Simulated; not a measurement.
# SnClF: field gradients at two levels of theory

Cell: a structure deposited in the COD, its atoms then relaxed with PBE in this cell.

Space group Pnma (No. 62); a = 6.1260, b = 4.3650, c = 10.1360 Å.

| site | Wyckoff | site symmetry | x | y | z |
| --- | --- | --- | --- | --- | --- |
| Sn | 4c | .m. | 0.2180 | 0.2500 | 0.0867 |
| Cl | 4c | .m. | 0.4044 | 0.2500 | 0.8588 |
| F | 4c | .m. | 0.3923 | 0.2500 | 0.5193 |

One atom of each set is listed.

First run. Method: Kohn–Sham DFT, PBE, plane waves and PAW, scalar-relativistic, 420 eV cutoff, Γ-centred 4×5×3 k-points, Fermi–Dirac smearing 0.02 eV.

```json
{"site": "Sn", "V_zz (10²¹ V/m²)": "-15.29", "η": "0.27"}
{"site": "Cl", "V_zz (10²¹ V/m²)": "9.08", "η": "0.09"}
{"site": "F", "V_zz (10²¹ V/m²)": "-6.66", "η": "0.17"}
```

Second run. The same atoms and settings, except that the functional is r2SCAN and the cutoff is 500 eV.

Question: What does the second run give?

Answer: 

```
site    V_zz     η  change of V_zz
  Sn  -16.50  0.26           -1.21
  Cl    9.23  0.06           +0.15
   F   -6.48  0.18           +0.18
```

The largest change of V_zz is on Sn, from -15.29 to -16.50. In per cent, |V_zz| changes by +8 on Sn, +2 on Cl, -3 on F (all sites that start above 0.5). Isomer shifts (Sn against SnO₂, from the density at the nucleus and a line fitted to measured compounds for each functional; the lines scatter by about 0.1 mm/s, so smaller changes between functionals mean little): Sn 3.94 → 3.95 mm/s.

Without spin–orbit coupling (the program notes it for Sn) the gradients can shift by some per cent, and by up to a factor of two, as the program warns.
For the second run: The largest force is 0.4 eV/Å, so the atoms aren't at the calculated equilibrium and relaxing them would move these values. With these PAW files V_zz is typically within 2 to 3 % of all-electron values, but misses above 10 % occur on Sn.

Run times: of two timed runs behind this (inputs of 12 atoms), the shorter took 39 s of wall time and the longer 59 s, on one thread of Intel Xeon Platinum 8375C (Ice Lake). Launch command: `dft run input.yaml --threads 1 --pin off --max-ram 2560MiB --backend cpu --events-out ev --progress --plain --runs-dir out`. The hosts were shared, and the program was a development build.
